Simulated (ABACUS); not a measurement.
**TePd: single point with PBE**

The system is TePd.

```
CELL_PARAMETERS angstrom
4.15210 0.00000 0.00000
-2.07605 3.59582 0.00000
0.00000 0.00000 5.67190
ATOMIC_POSITIONS crystal
Te 0.66944 0.33727 0.74893
Te 0.33547 0.66746 0.24351
Pd 0.01528 0.01172 0.50876
Pd 0.98641 0.00465 0.00052
```

The cell isn't the ideal one: atoms moved at random, drawn with an rms of 0.05 Å.

* Program: ABACUS 3.10.1
* Task: single point
* Functional: PBE
* Potentials or basis: PseudoDojo NC SR 0.4.1 PBE standard
* Cutoff: 1129 eV
* Density cutoff: 4517 eV
* Basis: plane waves
* k mesh: 7 × 7 × 5
* Occupations: fermi-dirac, width 0.05 eV
* Spin: no spin polarisation
* Radial cutoff of the potentials (pseudo_rcut): 10 bohr
* SCF threshold on the density: 1e-08
* Max SCF steps: 100
* Eigensolver: dav
* Mixing: broyden
* Mixing share: 0.7
* Symmetry key: 1
* Bands: 41

* Largest force: 0.479 eV/Å
* Band gap on the k mesh: none (metal or under the smearing width)

Forces on the atoms (eV/Å):
```
Te  -0.043  0.088  0.038
Te  -0.139  0.088  0.270
Pd  -0.069 -0.120 -0.459
Pd   0.251 -0.056  0.151
```

Levels at points of the mesh, in eV from the Fermi level:
| k point | band 31 | band 32 | band 33 | band 34 | band 35 | band 36 | band 37 | band 38 |
| --- | --- | --- | --- | --- | --- | --- | --- | --- |
| (0.00, 0.00, 0.00) | -1.11 | -1.09 | -0.33 | 0.43 | 1.71 | 1.74 | 2.36 | 3.31 |

Run time: 2 min on 4 MPI ranks on INTEL(R) XEON(R) PLATINUM 8581C CPU @ 2.30GHz (Emerald Rapids), on a shared host, peak memory 0.96 GiB a rank.

 The run has no spin-orbit coupling, so splittings on Te are missing.
